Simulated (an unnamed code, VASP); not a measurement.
## GeSe in VASP and in the unnamed code

Contents of INCAR:

```
  ALGO = Fast
  EDIFF = 1E-6
  ENCUT = 520
  GGA = PS
  ISIF = 2
  ISMEAR = 0
  LASPH = True
  LCHARG = True
  LELF = True
  LREAL = False
  LVHAR = True
  LWAVE = False
  NBANDS = 17
  NELM = 100
  PREC = Accurate
  SIGMA = 0.03
```

KPOINTS

```
k-points
0
Gamma
  10 10 10
```

File POSCAR:

```
GeSe
1.0
    0.0000000000      2.8084536552      2.7803691186
    2.8084536552      0.0000000000      2.7803691186
    2.8084536552      2.8084536552      0.0000000000
Ge Se
1 1
Direct
    0.0000000000      0.0000000000      0.0000000000
    0.5000000000      0.5000000000      0.5000000000
```

Input for the unnamed code:

```yaml
crystal:
  lattice:
    - [0.0, 2.8084536552, 2.7803691186]
    - [2.8084536552, 0.0, 2.7803691186]
    - [2.8084536552, 2.8084536552, 0.0]
  atoms:
    - { symbol: Ge, position: [0.0, 0.0, 0.0] }
    - { symbol: Se, position: [0.5, 0.5, 0.5] }
basis:
  ecutwfc: 420
kpoints:
  mp_grid: { grid: [10, 10, 10] }
hamiltonian:
  xc: pbesol
scf:
  occupations: { method: gaussian, width: 0.03 }
output:
  forces: true
  stress: true
  eigenvalues: true
```

Change from the starting cell: strain -0.0100 x Voigt [0, 0, 1, 0, 0, 0], atoms carried along.

Alike in both runs: task single point; functional PBEsol; k mesh 10 × 10 × 10; occupations gaussian, width 0.03 eV; no spin polarisation.

|  | VASP | unnamed code |
| --- | --- | --- |
| version | VASP 6.6.1 | unnamed code |
| potentials or method | VASP PAW PBE potentials, release 64 (Ge_d, Se) | scalar-relativistic, plane waves, PAW |
| plane-wave cutoff (eV) | 520 | 420 |
| valence electrons in the cell | 20 | 30 |

VASP gave:

| Quantity | Value |
| --- | --- |
| gap on the k mesh at the Fermi level (eV) | 0.24 |
| least direct gap on the mesh (eV) | 0.24 |
| pressure (GPa) | -1.3 |
| largest component of the traceless stress (GPa) | 1.13 |

Question: Estimate the unnamed code's values.

Answer: gap on the k mesh at the Fermi level (eV): 0.24; least direct gap on the mesh (eV): 0.24; pressure (GPa): -1.3; largest component of the traceless stress (GPa): 1.12.

The two sets of potentials don't hold the same shells in valence.

Caveats: the PAW data sets were made with another functional, which shifts forces and pressure a little (VASP). A k mesh can miss the band edges.

Run times:

|  | VASP | unnamed code |
| --- | --- | --- |
| wall time | not given | 5.1 s |
| run on | 1 core | 1 thread |
| processor | Intel Xeon Platinum 8488C (Sapphire Rapids) | not recorded |
| launch command | `mpirun -np 1 vasp_std > vasp.out` | `dft run input.yaml --threads 1 --pin off --max-ram 1228MiB --backend cpu --events-out ev --progress --plain --runs-dir out` |

Each time is that of a single run on a host shared with other jobs, which can slow it. A time includes anything else that the run computed. The unnamed code was a development build. These times show the scale of the cost.
